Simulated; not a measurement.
# CaRhO3: which magnetic state is lowest?

Theory: DFT PBE, scalar-relativistic, plane waves, PAW.

```cif
data_structure
_symmetry_space_group_name_H-M 'P 1'
_symmetry_Int_Tables_number 1
_cell_length_a 3.9542
_cell_length_b 3.9542
_cell_length_c 3.9542
_cell_angle_alpha 90.000
_cell_angle_beta 90.000
_cell_angle_gamma 90.000
_cell_volume 61.83
loop_
_atom_site_label
_atom_site_type_symbol
_atom_site_fract_x
_atom_site_fract_y
_atom_site_fract_z
_atom_site_occupancy
Ca1 Ca 0.00000 0.00000 0.00000 1
Rh1 Rh 0.50000 0.50000 0.50000 1
O1 O 0.50000 0.50000 0.00000 1
O2 O 0.50000 0.00000 0.50000 1
O3 O 0.00000 0.50000 0.50000 1
```

The plane-wave cutoff is 420 eV and the Γ-centred k-mesh is 10×10×10. The occupation rule is Gaussian smearing, 0.1 eV, the list of starting moments (μB, in atom order) is 0 1 0 0 0 and the check for lower electronic states after the SCF is off.

All runs keep this geometry, which isn't relaxed for the lowest state (largest force there 0.000 eV/Å, pressure -3.1 GPa) and needn't be a stable compound; relaxing each order can shift differences of a few meV. A propagation vector, in units of the reciprocal vectors, doubles the cell, which takes an equally dense mesh. The large starts are 0 2.5 0 0 0 μB. The small starts are 0 0.5 0 0 0 μB. Site moments are spin moments in atom-centred spheres that scale with the neighbour distance. The states are those that the runs reached from these starts; a lower one can exist.

```
                                                              start ends energy above lowest (meV/atom) site moments (μB) gap on mesh (eV) P (GPa)
                                                            no spin non-magnetic                            14.9                                  none over 0.05             metal     -3.8
                                                      ferromagnetic ferromagnetic                            0.00                          Rh +0.71, O +0.14 (×3) metal     -3.1
                                    large parallel starting moments ferromagnetic                            0.00                          Rh +0.71, O +0.14 (×3) metal     -3.1
    antiferromagnetic, doubled cell, propagation vector (0, 0, 1/2) antiferromagnetic                            5.01  Rh +0.57, O +0.15 (×2), Rh -0.57, O -0.15 (×2) metal     -3.5
  antiferromagnetic, doubled cell, propagation vector (0, 1/2, 1/2) antiferromagnetic                            11.8            Rh +0.38, O +0.15, Rh -0.38, O -0.15             metal     -3.6
antiferromagnetic, doubled cell, propagation vector (1/2, 1/2, 1/2) non-magnetic                            14.9                                  none over 0.05             metal     -3.8
                                    small parallel starting moments ferromagnetic                            0.00                          Rh +0.71, O +0.14 (×3) metal     -3.1
```

Symmetry holds off the tilts and polar distortions that many cubic perovskites undergo.

Cost: 7 runs of about 3.9 core-minutes in all, on Arm Neoverse V1 (shared hosts).